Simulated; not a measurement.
AlBO$_{3}$, a database entry at a rescaled volume

```xyz
10
Lattice="4.4267 0.0000 0.0000 -2.2133 3.8336 0.0000 -2.2133 1.2779 4.5436" Properties=species:S:1:pos:R:3 pbc="T T T"
Al    0.0000    0.0000    0.0000
Al    0.0000    2.5557    2.2718
B    -2.2133    3.8336    3.4077
B     2.2133    1.2779    1.1359
O     0.8454    3.8336    3.4077
O    -1.5294    2.6490    3.4077
O     0.6840    1.1847    3.4077
O    -0.8454    1.2779    1.1359
O     1.5294    2.4625    1.1359
O    -0.6840    3.9268    1.1359
```

Method: PBE, no spin polarisation; PAW, plane waves to 420 eV, 7×7×7 Γ-centred mesh, gaussian occupations (width 0.1169 eV), atoms fixed.

Q: What is the character of the valence top and the conduction bottom?

A: Within 0.7 eV of the edges, the states project mainly on O p (96 %) below the gap and on B p (70 %) and O p (16 %) above it.

Q: Metal or insulator? Give the gap.

A: The gap is 6.04 eV, indirect (the least direct gap found is 6.16 eV).

Q: How is the charge shared?

A: Bader charges in e: Al +2.57, B +2.37, O -1.65. In the mean Al gives up most and O takes most.

Q: Where is the largest force?

A: The largest is on O5 (and as large on other atoms): 0.35 eV/Å, components (-0.35, 0.00, 0.00). It makes 180° with the line to a nearest neighbour, B3 at 1.37 Å, pointing away from it.

Q: Is the cell too large or too small?

A: The pressure is 14.0 GPa (compression positive), so with the atoms held at these fractions the cell would first expand. The principal stresses 10.4, 15.9, 15.9 GPa differ, so its shape would change too.

Origin: a database entry at a rescaled volume. Caveats: atoms or cell far from equilibrium.

Cost: the run behind this (10 atoms in its input) took 91 s on one thread (processor not recorded). The program was a development build.
